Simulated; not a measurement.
ErSi2: equation of state with LDA

The system is ErSi2.

```
CELL_PARAMETERS angstrom
4.07007 0.00000 0.00000
-2.03504 3.52478 0.00000
0.00000 0.00000 3.86153
ATOMIC_POSITIONS crystal
Er 0.00000 0.00000 0.00000
Si 0.33333 0.66667 0.50000
Si 0.66667 0.33333 0.50000
```

The cell comes from a database or a generator and needn't be the stable form of this composition.

| Property | Result |
| --- | --- |
| Program | unnamed code |
| Task | equation of state |
| Functional | LDA |
| Potentials or basis | built-in PAW |
| Cutoff | 420 eV |
| Density cutoff | 1680 eV |
| k mesh | 8 × 8 × 7 |
| Occupations | fermi-dirac, width 0.05 eV |
| Spin | collinear spin, ferromagnetic start |
| Starting moments | [3.0, 0.0, 0.0] μB |

```json
{
  "Equilibrium volume": "17.20 Å³/atom (rough: see the caveat)",
  "Bulk modulus at fixed shape and positions": "96 GPa (rough)"
}
```

Energy against volume, from the lowest point:
| volume (Å³/atom) | energy (meV/atom) |
| --- | --- |
| 17.358 | 0.00 |
| 17.727 | 4.05 |
| 18.097 | 12.07 |
| 18.466 | 23.48 |
| 18.835 | 37.81 |
| 19.205 | 54.73 |
| 19.574 | 73.94 |

All runs of the series together: 69 s on 2 threads of Arm Neoverse V2, with other jobs on the host.

Caveat: the minimum lies near or beyond the end of the volumes run; the cell was scaled at fixed shape and fractional positions, which overstates the stiffness of a crystal with free parameters, most of all of layers and chains; without U or exact exchange the f levels are misplaced, which can close gaps and shift moments and volumes. The state reached can hang on the start; a lower one may exist.
